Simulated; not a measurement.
## Stress against strain in AlN

```yaml
crystal:
  lattice:
    - [0.00000, 1.97800, 1.97800]
    - [1.97800, 0.00000, 1.97800]
    - [1.97800, 1.97800, 0.00000]
  atoms:
    - { symbol: Al, position: [0.00000, 0.00000, 0.00000] }
    - { symbol: N, position: [0.50000, 0.50000, 0.50000] }
```

Atoms are numbered in the order listed.

The geometry is COD entry 1523095, unchecked; take it as a test cell.

These are results of DFT, LDA, all-electron LAPW, scalar-relativistic, not measurements.

Sampling and basis: a Γ-centred 10×10×10 k mesh, Fermi–Dirac smearing of 0.02 eV, basis error target 1 meV/atom, no spin polarisation.

The strain is applied along the Cartesian axes of the cell as listed (the other components stay zero). Fractional coordinates are held (clamped ions).

σ is the change of stress from the unstrained cell, whose pressure is 12.45 GPa (positive in compression); in σ tension is positive, so slopes are stress–strain coefficients at that pressure.

Only quantities that a quadratic follows smoothly over the whole series are listed; rougher ones are left out.

| εzz | σzz (GPa) | σxx (GPa) |
| --- | --- | --- |
| -0.0300 | -20.82 | -6.16 |
| -0.0200 | -13.11 | -4.03 |
| 0.0000 | 0.00 | 0.00 |
| 0.0100 | 5.53 | 1.90 |
| 0.0200 | 10.47 | 3.72 |
| 0.0300 | 14.86 | 5.46 |

(1) Fit the series and read off the stiffness at zero strain.

(2) One run, at εzz = -0.0100, is withheld. Predict its row.

## Answers

(1) Least-squares fits y = p0 + p1 x + p2 x² to the rows give σzz (GPa): p1 = 593, p2 = -3300; σxx (GPa): p1 = 194, p2 = -390. So C11 = 593 GPa and C12 = 194 GPa, which gives B = (C11 + 2 C12)/3 = 327 GPa.

(2) The fits give -6.28, -1.97; the run gave -6.19, -1.97.

Cost: 7 timed runs behind this (inputs of 2 atoms) took 8.2 to 10 s of wall time each (median 10 s), on one thread of Arm Neoverse V1. Launch command: `dft run input.yaml --threads 1 --pin off --max-ram 3072MiB --backend cpu --events-out ev --progress --plain --runs-dir out`. The hosts were shared, so the times are rough. The program was a development build.
